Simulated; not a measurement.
A run of the program is set up as follows.

File input.yaml:

```yaml
crystal:
  lattice:
    - [1.7487, 1.0096124157, 6.827]
    - [-1.7487, 1.0096124157, 6.827]
    - [0.0, -2.0192248315, 6.827]
  atoms:
    - { symbol: Ag, position: [0.844, 0.844, 0.844] }
    - { symbol: Cr, position: [0.0, 0.0, 0.0], spin: 3.0 }
    - { symbol: S, position: [0.2659, 0.2659, 0.2659] }
    - { symbol: S, position: [0.7287, 0.7287, 0.7287] }
kpoints:
  mp_grid: { grid: [9, 9, 9] }
  band_path:
    path:
      - [0.0, 0.0, 0.0]
      - [0.5, 0.0, 0.0]
      - [0.5, 0.1812466927, -0.1812466927]
    npoints: 12
scf:
  occupations: { method: fermi_dirac, width: 0.05 }
hamiltonian:
  xc: pbesol
  pseudopotentials: { kind: all_electron, lapw: { basis_error: 0.002 } }
magnetization:
  spin_polarized: true
output:
  forces: true
  stress: true
  eigenvalues: true
```

Potentials or basis: all-electron LAPW, scalar-relativistic.

The run is started by

```console
$ dft run input.yaml --threads 4 --pin off --max-ram 12288MiB --backend cpu --events-out ev --progress --plain --runs-dir out
```

(1) What does it give for the absolute moment?

(2) What does it give for the pressure?

(3) Estimate the site moments.

(4) What does it give for the band gap on the k mesh?

Results:

(1) 3.26 μB per cell.

(2) -3.7 GPa.

(3) Ag +0.02; Cr +2.91; S -0.02, -0.06 μB.

(4) 0.64 eV, indirect (least direct gap 0.79 eV).

Caveat: a cell with one magnetic atom can't hold antiferromagnetic order, which such compounds often take.

Time and hardware: the PBEsol band structure behind this (4 atoms in its input) took 3.5 min of wall time on 4 threads of AMD EPYC 7571, with a peak memory of 1 GiB. The host was shared, so the time is rough. The program was a development build.
